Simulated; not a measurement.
# Sensitivity of the gradients in KB6H6 to the input

This input was run with an electronic-structure code:

```yaml
crystal:
  lattice:
    - [0.0, 5.26880829, 5.26880829]
    - [5.26880829, 0.0, 5.26880829]
    - [5.26880829, 5.26880829, 0.0]
  atoms:
    - { symbol: K, position: [0.75, 0.75, 0.75] }
    - { symbol: K, position: [0.25, 0.25, 0.25] }
    - { symbol: B, position: [0.22043066, 0.0527805, 0.77956934] }
    - { symbol: B, position: [0.0527805, 0.22043066, 0.9472195] }
    - { symbol: B, position: [0.9472195, 0.0527805, 0.22043066] }
    - { symbol: B, position: [0.22043066, 0.9472195, 0.0527805] }
    - { symbol: B, position: [0.0527805, 0.9472195, 0.77956934] }
    - { symbol: B, position: [0.22043066, 0.77956934, 0.9472195] }
    - { symbol: B, position: [0.9472195, 0.22043066, 0.77956934] }
    - { symbol: B, position: [0.77956934, 0.0527805, 0.9472195] }
    - { symbol: B, position: [0.77956934, 0.22043066, 0.0527805] }
    - { symbol: B, position: [0.77956934, 0.9472195, 0.22043066] }
    - { symbol: B, position: [0.9472195, 0.77956934, 0.0527805] }
    - { symbol: B, position: [0.0527805, 0.77956934, 0.22043066] }
    - { symbol: H, position: [0.09287001, 0.37603197, 0.90712999] }
    - { symbol: H, position: [0.37603197, 0.09287001, 0.62396803] }
    - { symbol: H, position: [0.90712999, 0.09287001, 0.37603197] }
    - { symbol: H, position: [0.37603197, 0.90712999, 0.09287001] }
    - { symbol: H, position: [0.09287001, 0.90712999, 0.62396803] }
    - { symbol: H, position: [0.37603197, 0.62396803, 0.90712999] }
    - { symbol: H, position: [0.90712999, 0.37603197, 0.62396803] }
    - { symbol: H, position: [0.62396803, 0.09287001, 0.90712999] }
    - { symbol: H, position: [0.62396803, 0.37603197, 0.09287001] }
    - { symbol: H, position: [0.62396803, 0.90712999, 0.37603197] }
    - { symbol: H, position: [0.90712999, 0.62396803, 0.09287001] }
    - { symbol: H, position: [0.09287001, 0.62396803, 0.37603197] }
kpoints:
  mp_grid: { grid: [5, 5, 5] }
scf:
  occupations: { method: fermi_dirac, width: 0.05 }
  eigensolver: { kind: davidson }
hamiltonian:
  xc: pbe
  pseudopotentials: { kind: paw }
output:
  forces: true
  stress: true
  populations: true
  efg:
    quadrupole_moments_barn: { K: 0.0603, B: 0.04059, H: 0.00285783 }
    contact_densities: true
  write_density: true
  write_potential: true
  elf: true
  volumetric_format: npy
basis:
  precision: f64
```

It converged. Of its output the block on the nuclei alone is shown, without the SCF iterations, energies, forces and stress (one atom of each set):

```
--- PAW observables at the nuclei: V_zz in 10²¹ V/m², potentials from the cell's mean, atoms counted from 1 ---
  atom   1  K  V_zz =    -0.000000   η = 0.0000   by run symmetry: forbidden   C_q = -0.0000 MHz
            electrostatic potential = -2060.429522 V   contact ρ = 34766.265185 e/Å³
  atom   3  B  V_zz =    -0.754452   η = 0.0962   by run symmetry: allowed   C_q = -0.7405 MHz
            electrostatic potential = -319.225342 V   contact ρ = 486.049415 e/Å³
  atom  15  H  V_zz =    +1.969663   η = 0.0570   by run symmetry: allowed   C_q = +0.1361 MHz
            electrostatic potential = -37.959456 V   contact ρ = 3.195185 e/Å³
```

Task: Can these gradients be trusted, and how do they compare with a run on standard settings?

Result: They agree with the standard run. Against the standard input the change is `scf.eigensolver.kind`: not typed → davidson; `basis.precision`: not typed → f64. A site carries the number of its first atom; V_zz in 10²¹ V/m².

```
site  atom  V_zz standard  η standard  V_zz here  η here
   B     3          -0.75        0.10      -0.75    0.10
   H    15           1.97        0.06       1.97    0.06
```

All printed values agree. Sites without a gradient aren't listed. SCF iterations: 7 and 6. New warnings: xc potential rough in thin density.

Cost: of two timed runs behind this (inputs of 26 atoms), the shorter needed 17 s of wall time and the longer 21 s, on one thread of Arm Neoverse V2. Launch command: `dft run input.yaml --threads 1 --pin off --max-ram 2560MiB --backend cpu --events-out ev --progress --plain --runs-dir out`. The hosts were shared, and the program was a development build.
